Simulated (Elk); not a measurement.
## TiSe2: equation of state with PBE

TiSe2:

```
CELL_PARAMETERS angstrom
3.53600 0.00000 0.00000
-1.76800 3.06227 0.00000
0.00000 0.00000 6.00400
ATOMIC_POSITIONS crystal
Se 0.66667 0.33333 0.74480
Se 0.33333 0.66667 0.25520
Ti 0.00000 0.00000 0.00000
```

```yaml
Program: Elk 11.2.3 (patched build)
Task: equation of state
Functional: PBE
Potentials_or_basis: APW+lo converged
rgkmax: 10
k_mesh: 9 × 9 × 5
Occupations: fermi-dirac, width 0.05 eV
Spin: no spin polarisation
Muffin-tin_radii: Ti 2.26, Se 2.26 bohr
gmaxvr: 20
lmaxapw: 10
lmaxo: 8
nrmtscf: 1.5
nxlo: 2
lorbcnd: yes
nempty: 8
epspot: 1e-06
epsengy: 1e-05
maxscl: 120
tforce: yes
```

* Equilibrium volume: 22.06 Å³/atom
* Bulk modulus at fixed shape and positions: 79 GPa
* Pressure derivative of the bulk modulus: 4.1

Energy against volume, from the lowest point:
| volume (Å³/atom) | energy (meV/atom) |
| --- | --- |
| 20.371 | 36.68 |
| 20.804 | 19.53 |
| 21.237 | 8.07 |
| 21.671 | 1.72 |
| 22.104 | 0.00 |
| 22.538 | 2.48 |
| 22.971 | 8.72 |

All runs of the series together: 14 min on 4 threads of Arm Neoverse V1, with other jobs on the host.

Caveat: the cell was scaled at fixed shape and fractional positions, which overstates the stiffness of a crystal with free parameters, most of all of layers and chains; this functional lacks dispersion, which binds the layers, so the pressure and a relaxed spacing across them are unreliable.
